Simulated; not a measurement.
Crystal: SiO2.

```xyz
9
Lattice="4.9150 0.0000 0.0000 -2.4575 4.2565 0.0000 0.0000 0.0000 5.4313" Properties=species:S:1:pos:R:3 pbc="T T T"
Si    2.3047    0.0000    1.8104
Si   -1.1523    1.9959    3.6209
Si    1.3051    2.2606    0.0000
O     2.7648    2.4969    4.7892
O     3.2374    0.6137    2.9788
O     1.3702    1.1459    1.1683
O    -1.0873    3.1105    2.4525
O     0.7800    3.6428    0.6421
O     0.3073    1.7596    4.2630
```

The cell comes from a database or a generator and needn't be the stable form of this composition.

Base run:

| Quantity | Value |
| --- | --- |
| Program | unnamed code |
| Functional | PBE |
| Potentials or basis | built-in PAW |
| Cutoff | 420 eV (not typed: the program's choice for these potentials) |
| k mesh | 6 × 6 × 5 |
| Occupations | fermi-dirac, width 0.05 eV |
| Spin | no spin polarisation |

Its results: band gap on the k mesh 5.95 eV, indirect (least direct gap 6.25 eV); pressure 5.5 GPa; largest force 0.285 eV/Å.

Task: The run is repeated on the same cell with these changes: functional from PBE to r2SCAN; cutoff from 420 eV (not typed: the program's choice for these potentials) to 500 eV (not typed: the program's choice for these potentials). What comes out?

Result: Band gap on the k mesh 6.60 eV, indirect (least direct gap 6.90 eV); pressure 0.0 GPa; largest force 0.018 eV/Å.

r2SCAN gives the wider gap, since meta-GGAs in the generalised Kohn-Sham scheme recover part of the derivative discontinuity.

Caveats: odd divisions of the mesh miss points on the zone boundary, where band edges often lie, so the gap on the mesh can be too wide (some runs); the PAW data sets come from PBE, with cores solved anew for the run's functional, which leaves a small shift of forces and pressure (some runs).

Wall time of the runs with 9 atoms in the input: PBE single point, 2.4 s on 4 threads of Arm Neoverse V1; r2SCAN band structure, 17 s on 4 threads of Arm Neoverse V2. Launch command: `dft run input.yaml --threads 4 --pin off --max-ram 11264MiB --backend cpu --events-out ev --progress --plain --runs-dir out`. Each time covers all that its run computed. The hosts were shared, and the program was a development build.
